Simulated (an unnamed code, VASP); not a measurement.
Given: the input of a run of the unnamed code on Cu3Au (Auricupride).

Contents of input.yaml:

```yaml
crystal:
  lattice:
    - [3.74, 0.0, 0.0]
    - [0.0, 3.74, 0.0]
    - [0.0, 0.0, 3.74]
  atoms:
    - { symbol: Au, position: [0.0, 0.0, 0.0] }
    - { symbol: Cu, position: [0.5, 0.5, 0.0] }
    - { symbol: Cu, position: [0.5, 0.0, 0.5] }
    - { symbol: Cu, position: [0.0, 0.5, 0.5] }
hamiltonian:
  xc: revpbe
  pseudopotentials: { kind: paw }
  dispersion: d3bj
kpoints:
  mp_grid: { grid: [7, 7, 7] }
scf:
  occupations: { method: fermi_dirac, width: 0.05 }
output:
  forces: true
  stress: true
  eigenvalues: true
relax:
  f_tol: 0.01
  max_steps: 40
  cell: { stress_tol: 0.05 }
```

Potentials or basis: unnamed-code PAW.

Command:

```console
$ dft run input.yaml --threads 2 --pin off --max-ram 5632MiB --backend cpu --events-out ev --progress --plain --runs-dir out
```

Set up the same calculation for VASP 6.6.1. Potentials there: VASP PAW PBE potentials, release 64 (Au, Cu).

As run (the cutoff follows the program's own potentials):

File INCAR:

```
SYSTEM = Cu3Au
PREC     = Accurate       ! precision mode
ENCUT    = 600            ! plane-wave cutoff, eV
EDIFF    = 1E-7           ! SCF threshold, eV
ISMEAR   = -1             ! smearing method
SIGMA    = 0.05           ! smearing width, eV
LREAL    = .False.        ! projectors in reciprocal space
LASPH    = .True.         ! aspherical terms in the spheres
NELM     = 100            ! most SCF steps
ALGO     = Normal         ! electronic algorithm
ISIF     = 3              ! what is computed and relaxed
LWAVE    = .False.        ! write WAVECAR
LCHARG   = .False.        ! write CHGCAR
GGA      = RE             ! functional
IVDW     = 12             ! dispersion correction
IBRION   = 2              ! ionic algorithm
NSW      = 40             ! ionic steps
EDIFFG   = -0.005         ! ionic threshold
```

KPOINTS

```
regular mesh
0
Gamma
  7 7 7
  0 0 0
```

Contents of POSCAR:

```
Cu3Au
1.0
    3.7400000000      0.0000000000      0.0000000000
    0.0000000000      3.7400000000      0.0000000000
    0.0000000000      0.0000000000      3.7400000000
Au Cu
1 3
Direct
    0.0000000000      0.0000000000      0.0000000000
    0.5000000000      0.5000000000      0.0000000000
    0.5000000000      0.0000000000      0.5000000000
    0.0000000000      0.5000000000      0.5000000000
```

Potentials or basis: VASP PAW PBE potentials, release 64 (Au, Cu).

Run with:

```bash
$ cat potpaw_PBE.64/Au/POTCAR potpaw_PBE.64/Cu/POTCAR > POTCAR
$ mpirun -np 1 vasp_std > vasp.out
```

Both were run:

|  | VASP | unnamed code | unnamed code less VASP |
| --- | --- | --- | --- |
| gap on the k mesh at the Fermi level, each at its own relaxed structure (eV) | none | none | - |
| relaxed volume (Å³/atom) | 12.57 | 12.55 | -0.027 |
| relaxed cell length with the largest relative difference (Å) | 3.691 | 3.689 | -0.0026 |
| energy change over the relaxation (meV/atom) | -10 | -11 | -1.0 |

A gap of «none» marks a metal or a gap that the smearing closes. The two sets of potentials don't hold the same shells in valence.

Caveats: pairwise dispersion overbinds metals, which lowers pressure and volume; the PAW data sets were made with another functional, which shifts forces and pressure a little (VASP); the plane-wave basis is chosen anew once the cell has moved, so the energies of steps on either side of that aren't comparable (unnamed code); the PAW data sets come from PBE, with cores solved anew for the run's functional, which leaves a small shift of forces and pressure (unnamed code). The runs have no spin-orbit coupling, so splittings on Au are missing.

Run times:

|  | unnamed code | VASP |
| --- | --- | --- |
| wall time | 8.1 s | not given |
| run on | 2 threads | 1 core |
| processor | Arm Neoverse V1 | Intel Xeon Platinum 8375C (Ice Lake) |
| launch command | `dft run input.yaml --threads 2 --pin off --max-ram 5632MiB --backend cpu --events-out ev --progress --plain --runs-dir out` | `mpirun -np 1 vasp_std > vasp.out` |

Each time is that of a single run on a host shared with other jobs, which can slow it. The unnamed code's time covers its whole relaxation, of 5 steps. The unnamed code was a development build. These times show the scale of the cost.
